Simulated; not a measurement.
# ZnO (zincite) (P6_3mc): further runs

Runs on ZnO (zincite). Level: revPBE. Tasks: single point, equation of state.

Everything below comes from runs of the program. Logs are shortened: lines on timing, memory, paths and dates and some standing lists are left out, and cuts for length are marked.

### 1 Starting point

The structure is hexagonal, space group P6_3mc (No. 186). Conventional cell: a = 3.249 Å, b = 3.249 Å, c = 5.206 Å, α = 90.00°, β = 90.00°, γ = 120.00°. Around Zn (site symmetry 3m) lie 4 O at 1.97 to 1.98 Å. O (site symmetry 3m) is surrounded by 4 Zn at 1.97 to 1.98 Å.

### 2 Single point, revPBE, 11.19 Å³/atom (volume scaled by 0.94)

input.yaml reads:

```yaml
crystal:
  lattice:
    - [3.1829769797, 0.0, 0.0]
    - [-1.5914884899, 2.7565389241, 0.0]
    - [0.0, 0.0, 5.0994402224]
  atoms:
    - { symbol: Zn, position: [0.6666666667, 0.3333333333, 0.0] }
    - { symbol: Zn, position: [0.3333333333, 0.6666666667, 0.5] }
    - { symbol: O, position: [0.3333333333, 0.6666666667, 0.87901] }
    - { symbol: O, position: [0.6666666667, 0.3333333333, 0.37901] }
hamiltonian:
  xc: revpbe
  pseudopotentials: { kind: paw }
kpoints:
  mp_grid: { grid: [9, 9, 5] }
scf:
  occupations: { method: fermi_dirac, width: 0.05 }
output:
  forces: true
  stress: true
  eigenvalues: true
```

Potentials or basis: built-in PAW.

On the command line:

```sh
> dft run input.yaml --threads 2 --pin off --max-ram 5120MiB --backend cpu --events-out ev --progress --plain --runs-dir out
```

The log of the run:

```text
Warning: RAYON_NUM_THREADS=2 ignored (pool sized by the plan → 2); use --threads N
Engine: dft, x86_64-unknown-linux-gnu
Pseudopotentials: kind: paw
Pseudopotential: Zn, paw, valence charge 12, recommended cutoff 420 eV (normal), Zn.paw
Pseudopotential: O, paw, valence charge 6, recommended cutoff 420 eV (normal), O.paw
Functional definition: revPBE
  parameter kappa = 1.245
  parameter beta = 0.06672455060314922
  exchange = pbe_x(kappa = kappa, mu = beta*pi^2/3)
  correlation = pbe_c(beta = beta)
Crystal: 4 atoms, lattice volume = 44.742 Å³
Basis set: ecut = 420 eV, 857 PW (Γ), exchange–correlation on 48×48×72 points (8 copies of the dense FFT grid, shifted against one another)
Bands: 22, of which v1, the nominal top of the filled ones, is band 18 counted from 1 (17 counted from 0)
Symmetry: 12 space group operations
Space group: P63mc (ITA 186), of the structure as read, at distance tolerance 3.6e-5 Å
k-points: 36 of 405 (time reversal used)
Non-local potential: Zn, projectors of the file, l = 0: 2, l = 1: 2, l = 2: 3, l = 3: 1
Non-local potential: O, projectors of the file, l = 0: 2, l = 1: 2, l = 2: 1
PAW form: soft (Blöchl's): semilocal exchange-correlation on the pseudo side does not see the compensation charge
PAW frozen core: Zn, regenerated for the run's functional, and the local potential with it (the file was generated under x = pbe(κ = 0.804, μ = 0.2195149727645171), c = pbe(β = 0.06672455060314922))
PAW frozen core: O, regenerated for the run's functional, and the local potential with it (the file was generated under x = pbe(κ = 0.804, μ = 0.2195149727645171), c = pbe(β = 0.06672455060314922))
PAW one-centre angular grid: Zn, 590 points (default); XC on 64 Gauss nodes
PAW one-centre angular grid: O, 110 points (default); XC on 64 Gauss nodes
Initial density: superposition of atomic densities (neutral atoms: chi_scale 0, normalization atom), corrected by the library's trained network
Initial wavefunctions: pseudopotential atomic-orbital guess
Functional: x = revpbe(κ = 1.245, μ = 0.2195149727645171), c = pbe(β = 0.06672455060314922)
SCF iter   1: F=—  HF=-7783.609195 eV  |F-HF|=—  |Δ(HF+E_count)|=         —  Δρ=5.06e-3  dr2=7.53e-3  ethr=1.77e-3  ⟨swp⟩=6.1  Hψ=3677  notcnv=0
preconditioner: auto → Resta (q_TF=auto, 2.631 Å⁻¹)  ε∞=7.3  [insulator: Δε(μ)=1.006 eV  Ē_g=13.236 eV  σ=0.050 eV  W_gap=1.00  n_scr=22 (ndim 8)  ℏωp=33.3 eV  f_vac=0.028  D(μ)=0.00/eV (n_scr^D=0)  ε∞_Penn≈7.3]
SCF iter   2: F=—  HF=-7783.608040 eV  |F-HF|=—  |Δ(HF+E_count)|=   1.16e-3  Δρ=1.21e-3  dr2=4.33e-4  ethr=2.09e-5  ⟨swp⟩=2.1  Hψ=1799  notcnv=0
SCF iter   3: F=—  HF=-7783.607969 eV  |F-HF|=—  |Δ(HF+E_count)|=   7.08e-5  Δρ=1.04e-3  dr2=2.99e-4  ethr=1.20e-6  ⟨swp⟩=2.0  Hψ=1366  notcnv=0
SCF iter   4: F=—  HF=-7783.608007 eV  |F-HF|=—  |Δ(HF+E_count)|=   3.72e-5  Δρ=4.86e-4  dr2=1.35e-4  ethr=8.30e-7  ⟨swp⟩=2.0  Hψ=1369  notcnv=0
SCF iter   5: F=—  HF=-7783.607997 eV  |F-HF|=—  |Δ(HF+E_count)|=   1.00e-5  Δρ=1.38e-4  dr2=1.20e-5  ethr=3.75e-7  ⟨swp⟩=2.6  Hψ=1333  notcnv=0
SCF iter   6: F=—  HF=-7783.608083 eV  |F-HF|=—  |Δ(HF+E_count)|=   8.61e-5  Δρ=2.97e-5  dr2=3.34e-7  ethr=3.33e-8  ⟨swp⟩=2.0  Hψ=1441  notcnv=0
SCF iter   7: F=-7783.608083 eV  HF=-7783.608083 eV  |F-HF|=9.88e-8  |Δ(HF+E_count)|=   6.67e-7  Δρ=9.16e-6  dr2=3.91e-8  ethr=2.78e-10  ⟨swp⟩=5.1  Hψ=3511  notcnv=0
SCF 1 converged in 7 iterations: F = -7783.608083 eV  dr2 = 3.91e-8
SCF converged after 7 iterations
Free energy (F): -7783.608083 eV
Harris-Foulkes:  -7783.608083 eV  (|F-HF|=9.88e-8)
Internal energy: -7783.608083 eV  (E = F + TS)
E sigma→0 (E₀):  -7783.608083 eV
Entropy (-TS):   -0.000001 eV (-0.000 meV/atom)
Fermi energy:    8.832965 eV
--- Per-component energies (eV) ---
  E_band       = 97.137313
  E_kinetic    = 616.170639
  E_local      = -3910.433275  (includes V_loc(G=0)·N_el)
  E_nonlocal   = 1334.772343
  E_hartree    = 1612.753591
  E_xc         = -422.485848
  E_vxc        = -291.478325  (∫ρ·V_xc dr)
  E_paw        = -3989.911862  (= ΣΔE_a)
  E_vpaw       = -877.397898  (= ΣTr[D̂ρ^β])
  E_aug_tail   = 0.004239  (compensation charges beyond the density's cutoff)
  E_ewald      = -3024.333153
  E_core_change = -0.144755  (= ΣΔE_core)
  E_smearing   = -0.000001  (= −TS)
  E_closure    = -0.000000  (closes the sum)
  Σ components = -7783.608083   (vs F -7783.608083, Δ=0.00e0)
--- Forces (eV/Å), atoms counted from 1 ---
  atom   1  Zn     0.00000000     0.00000000    -0.09819494
  atom   2  Zn     0.00000000    -0.00000000    -0.09819494
  atom   3  O      0.00000000     0.00000000     0.09816444
  atom   4  O     -0.00000000    -0.00000000     0.09816444
  max |Σ_I F_I| component: 6.10e-5 eV/Å
--- Stress (GPa, compression-positive) ---
       18.492825       0.000000       0.000000
        0.000000      18.492825      -0.000000
        0.000000       0.000000      20.515561
  P = ⅓ Tr σ = 19.1671 GPa (191.671 kbar)
--- Band table (eV; the first three rows and the last of 36) ---
  k-point 0: bands = ["-10.3405", "-9.5186", "2.2312", "2.3054", "2.3054", "2.3534", "2.5239", "2.5239", "3.6730", "3.6730", "3.9172", "3.9172", "4.2058", "7.4345", "7.4345", "8.2249", "8.3165", "8.3165", "9.2756", "13.8511", "16.8697", "21.5861"]
  k-point 1: bands = ["-10.2663", "-9.6016", "2.1055", "2.2655", "2.3162", "2.3162", "2.4919", "2.4919", "3.7049", "3.7049", "3.9039", "3.9039", "4.6349", "7.5196", "7.5196", "7.5375", "8.2338", "8.2338", "10.0992", "13.4950", "17.1821", "21.5837"]
  k-point 2: bands = ["-10.0679", "-9.8141", "2.0035", "2.0902", "2.3545", "2.3545", "2.4208", "2.4208", "3.7807", "3.7807", "3.8575", "3.8575", "5.5510", "6.5616", "7.7428", "7.7428", "8.0159", "8.0159", "11.3641", "12.5798", "18.0964", "19.6159"]
  k-point 35: bands = ["-9.3760", "-9.3760", "2.2427", "2.2427", "2.4005", "2.6013", "3.1349", "3.1349", "3.6556", "3.7004", "4.2268", "4.2268", "4.5276", "4.5276", "5.1566", "5.7718", "6.9054", "6.9054", "16.4173", "16.5859", "16.6604", "16.6604"]
```

Run time: 6.6 s. Hardware: 2 threads of Intel Xeon at 2.50GHz (Skylake/Cascade Lake), shared host; peak memory 0.37 GiB.

What came out:

| Item | Value |
| --- | --- |
| Free energy | -7783.6081 eV |
| Pressure | 19.2 GPa |
| Largest force | 0.098 eV/Å |
| Band gap on the k mesh | 0.96 eV, direct |

Caveat: odd divisions of the mesh miss points on the zone boundary, where band edges often lie, so the gap on the mesh can be too wide; the pressure holds a Pulay correction of +0.7 GPa for the finite cutoff; the PAW data sets come from PBE, with cores solved anew for the run's functional, which leaves a small shift of forces and pressure.

### 3 Single point, revPBE, 11.42 Å³/atom (volume scaled by 0.96)

input.yaml, as its differences from that of step 2:

```diff
@@ -2,5 +2,5 @@
   lattice:
-    - [3.1829769797, 0.0, 0.0]
-    - [-1.5914884899, 2.7565389241, 0.0]
-    - [0.0, 0.0, 5.0994402224]
+    - [3.2053930491, 0.0, 0.0]
+    - [-1.6026965246, 2.7759518096, 0.0]
+    - [0.0, 0.0, 5.1353529565]
   atoms:
@@ -21 +21,5 @@
   eigenvalues: true
+  write_density: true
+  write_potential: true
+  elf: true
+  volumetric_format: npy
```

Potentials or basis: built-in PAW.

On the command line:

```sh
> dft run input.yaml --threads 2 --pin off --max-ram 5120MiB --backend cpu --events-out ev --progress --plain --runs-dir out
```

Wall time 9.4 s (2 threads of Intel Xeon at 2.50GHz (Skylake/Cascade Lake), shared host); peak memory 0.38 GiB.

The run converged. Its results:

| Property | Result |
| --- | --- |
| Free energy | -7783.7098 eV |
| Pressure | 15.1 GPa |
| Largest force | 0.090 eV/Å |
| Band gap on the k mesh | 0.93 eV, direct |

Caveat: odd divisions of the mesh miss points on the zone boundary, where band edges often lie, so the gap on the mesh can be too wide; the pressure holds a Pulay correction of +0.7 GPa for the finite cutoff; the PAW data sets come from PBE, with cores solved anew for the run's functional, which leaves a small shift of forces and pressure.

### 4 Single point, revPBE, 11.66 Å³/atom (volume scaled by 0.98)

input.yaml, as its differences from that of step 3:

```diff
@@ -2,5 +2,5 @@
   lattice:
-    - [3.2053930491, 0.0, 0.0]
-    - [-1.6026965246, 2.7759518096, 0.0]
-    - [0.0, 0.0, 5.1353529565]
+    - [3.2274999067, 0.0, 0.0]
+    - [-1.6137499533, 2.7950969099, 0.0]
+    - [0.0, 0.0, 5.170770303]
   atoms:
@@ -21,5 +21 @@
   eigenvalues: true
-  write_density: true
-  write_potential: true
-  elf: true
-  volumetric_format: npy
```

On the command line:

```sh
> dft run input.yaml --threads 2 --pin off --max-ram 5120MiB --backend cpu --events-out ev --progress --plain --runs-dir out
```

Wall time 6.2 s (2 threads of Intel Xeon at 2.50GHz (Skylake/Cascade Lake), shared host); peak memory 0.37 GiB.

It converged, with:

| Item | Value |
| --- | --- |
| Free energy | -7783.7888 eV |
| Pressure | 11.5 GPa |
| Largest force | 0.082 eV/Å |
| Band gap on the k mesh | 0.90 eV, direct |

Caveat: odd divisions of the mesh miss points on the zone boundary, where band edges often lie, so the gap on the mesh can be too wide; the pressure holds a Pulay correction of +0.7 GPa for the finite cutoff; the PAW data sets come from PBE, with cores solved anew for the run's functional, which leaves a small shift of forces and pressure.

### 5 Single point, revPBE, 11.90 Å³/atom

input.yaml, as its differences from that of step 4:

```diff
@@ -2,5 +2,5 @@
   lattice:
-    - [3.2274999067, 0.0, 0.0]
-    - [-1.6137499533, 2.7950969099, 0.0]
-    - [0.0, 0.0, 5.170770303]
+    - [3.249308, 0.0, 0.0]
+    - [-1.624654, 2.8139832727, 0.0]
+    - [0.0, 0.0, 5.205709]
   atoms:
```

On the command line:

```sh
> dft run input.yaml --threads 2 --pin off --max-ram 5120MiB --backend cpu --events-out ev --progress --plain --runs-dir out
```

Run time: 5.8 s. Hardware: 2 threads of Intel Xeon at 2.50GHz (Skylake/Cascade Lake), shared host; peak memory 0.37 GiB.

The run converged. Its results:

```
Free energy            : -7783.8474 eV
Pressure               : 8.3 GPa
Largest force          : 0.075 eV/Å
Band gap on the k mesh : 0.88 eV, direct
```

Caveat: odd divisions of the mesh miss points on the zone boundary, where band edges often lie, so the gap on the mesh can be too wide; the pressure holds a Pulay correction of +0.7 GPa for the finite cutoff; the PAW data sets come from PBE, with cores solved anew for the run's functional, which leaves a small shift of forces and pressure.

### 6 Single point, revPBE, 12.14 Å³/atom (volume scaled by 1.02)

input.yaml, as its differences from that of step 5:

```diff
@@ -2,5 +2,5 @@
   lattice:
-    - [3.249308, 0.0, 0.0]
-    - [-1.624654, 2.8139832727, 0.0]
-    - [0.0, 0.0, 5.205709]
+    - [3.2708272232, 0.0, 0.0]
+    - [-1.6354136116, 2.8326194666, 0.0]
+    - [0.0, 0.0, 5.2401848988]
   atoms:
```

Potentials or basis: built-in PAW.

On the command line:

```sh
> dft run input.yaml --threads 2 --pin off --max-ram 5120MiB --backend cpu --events-out ev --progress --plain --runs-dir out
```

Wall time 5.7 s (2 threads of Intel Xeon at 2.50GHz (Skylake/Cascade Lake), shared host); peak memory 0.37 GiB.

It converged, with:

| Property | Result |
| --- | --- |
| Free energy | -7783.8875 eV |
| Pressure | 5.3 GPa |
| Largest force | 0.068 eV/Å |
| Band gap on the k mesh | 0.85 eV, direct |

Caveat: odd divisions of the mesh miss points on the zone boundary, where band edges often lie, so the gap on the mesh can be too wide; the pressure holds a Pulay correction of +0.7 GPa for the finite cutoff; the PAW data sets come from PBE, with cores solved anew for the run's functional, which leaves a small shift of forces and pressure.

### 7 Single point, revPBE, 12.38 Å³/atom (volume scaled by 1.04)

input.yaml, as its differences from that of step 6:

```diff
@@ -2,5 +2,5 @@
   lattice:
-    - [3.2708272232, 0.0, 0.0]
-    - [-1.6354136116, 2.8326194666, 0.0]
-    - [0.0, 0.0, 5.2401848988]
+    - [3.2920669561, 0.0, 0.0]
+    - [-1.6460334781, 2.8510136149, 0.0]
+    - [0.0, 0.0, 5.2742130269]
   atoms:
@@ -21 +21,5 @@
   eigenvalues: true
+  write_density: true
+  write_potential: true
+  elf: true
+  volumetric_format: npy
```

On the command line:

```sh
> dft run input.yaml --threads 2 --pin off --max-ram 5120MiB --backend cpu --events-out ev --progress --plain --runs-dir out
```

Run time: 7.5 s. Hardware: 2 threads of Intel Xeon at 2.50GHz (Skylake/Cascade Lake), shared host; peak memory 0.38 GiB.

It converged, with:

- Free energy: -7783.9111 eV
- Pressure: 2.7 GPa
- Largest force: 0.061 eV/Å
- Band gap on the k mesh: 0.82 eV, direct

Caveat: odd divisions of the mesh miss points on the zone boundary, where band edges often lie, so the gap on the mesh can be too wide; the pressure holds a Pulay correction of +0.7 GPa for the finite cutoff; the PAW data sets come from PBE, with cores solved anew for the run's functional, which leaves a small shift of forces and pressure.

### 8 Single point, revPBE, 12.61 Å³/atom (volume scaled by 1.06)

input.yaml, as its differences from that of step 7:

```diff
@@ -2,5 +2,5 @@
   lattice:
-    - [3.2920669561, 0.0, 0.0]
-    - [-1.6460334781, 2.8510136149, 0.0]
-    - [0.0, 0.0, 5.2742130269]
+    - [3.3130361008, 0.0, 0.0]
+    - [-1.6565180504, 2.8691734269, 0.0]
+    - [0.0, 0.0, 5.3078076462]
   atoms:
@@ -21,5 +21 @@
   eigenvalues: true
-  write_density: true
-  write_potential: true
-  elf: true
-  volumetric_format: npy
```

On the command line:

```sh
> dft run input.yaml --threads 2 --pin off --max-ram 5120MiB --backend cpu --events-out ev --progress --plain --runs-dir out
```

It took 5.7 s on 2 threads of Intel Xeon at 2.50GHz (Skylake/Cascade Lake), shared host; peak memory 0.37 GiB.

It converged, with:

```yaml
Free_energy: -7783.9197 eV
Pressure: 0.3 GPa
Largest_force: 0.055 eV/Å
Band_gap_on_the_k_mesh: 0.80 eV, direct
```

Caveat: odd divisions of the mesh miss points on the zone boundary, where band edges often lie, so the gap on the mesh can be too wide; the pressure holds a Pulay correction of +0.6 GPa for the finite cutoff; the PAW data sets come from PBE, with cores solved anew for the run's functional, which leaves a small shift of forces and pressure.

### 9 Equation of state, revPBE

Potentials or basis: built-in PAW.

This step only gathers the single runs of the series.

Results:

```yaml
Equilibrium_volume: "12.64 Å³/atom (rough: see the caveat)"
Bulk_modulus_at_fixed_shape_and_positions: 119 GPa (rough)
```

Energy against volume, from the lowest point:
| volume (Å³/atom) | energy (meV/atom) |
| --- | --- |
| 11.186 | 77.91 |
| 11.424 | 52.48 |
| 11.662 | 32.73 |
| 11.900 | 18.08 |
| 12.138 | 8.04 |
| 12.376 | 2.16 |
| 12.614 | 0.00 |

Caveat: the potentials were made for another functional, which shifts forces and pressure; the minimum lies near or beyond the end of the volumes run; the cell was scaled at fixed shape and fractional positions, which overstates the stiffness of a crystal with free parameters, most of all of layers and chains.
